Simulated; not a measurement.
A 6-atom cell of SrHI started from a crystallographic database with hydrogen sites as listed, relaxed with r2SCAN+rVV10 in a plane-wave code: space group P4/nmm (No. 129), tetragonal; a = 4.303 Å, c = 8.375 Å in the conventional setting, 25.84 Å³ an atom. Around Sr lie 4 H at 2.51 Å and 4 I at 3.38 Å; around H lie 4 Sr at 2.51 Å and 4 I at 3.52 Å; around I lie 4 Sr at 3.38 Å and 4 H at 3.52 Å. The primitive cell holds 6 atoms in 155.05 Å³. No spin polarisation and no zero-point or thermal motion.

Computed values: HSE06 (4×4×2) gives a least gap of 4.09 eV and a least direct gap of 4.20 eV. r2SCAN's ε∞ is 4.05.

(1) What is the density?

(2) At what wavelength does absorption set in by HSE06, excitons left aside?

(3) What refractive index and reflectivity at normal incidence follow, below the gap and above the phonons?

## Answers

(1) The cell holds 2 Sr, 2 H, 2 I: M = 2×87.620 + 2×1.008 + 2×126.904 = 431.06 u in V = 155.05 Å³. ρ = 1.66054 × M/V = 1.66054 × 431.06/155.05 = 4.617 g/cm³, for the static r2SCAN+rVV10 lattice.

(2) λ = 1239.84 eV nm/E: 303 nm for the least gap, where it needs phonons and is weak, and 295 nm for direct transitions. That lies in the ultraviolet, so by this gap the crystal is transparent to visible light.

(3) n = √4.05 = 2.012; R = ((n − 1)/(n + 1))² = (1.012/3.012)² = 11.3 % a face.

No spin-orbit coupling is included; it can move band edges with weight on the heavy atoms by tenths of an eV.

The meshes of the hybrids are coarse, so their gaps aren't converged to the digits shown.

For a response run the program warns that the ground state's bands aren't all converged, so ε∞ carries an extra error.

Timing: 6 timed runs behind this (inputs of 6 atoms) took 3.7 to 63 s of wall time each (median 37 s), on 2 threads of AMD EPYC 7R13 (Zen 3), plus one NVIDIA H100 GPU for 2 of the runs. Of these: HSE06 single point, 48 s on one NVIDIA H100 GPU, with 2 threads; r2SCAN+rVV10 relaxation, 63 s on 2 threads. The times give a sense of scale, and aren't a controlled comparison. The hosts were shared, so the times are rough. The program was a development build.
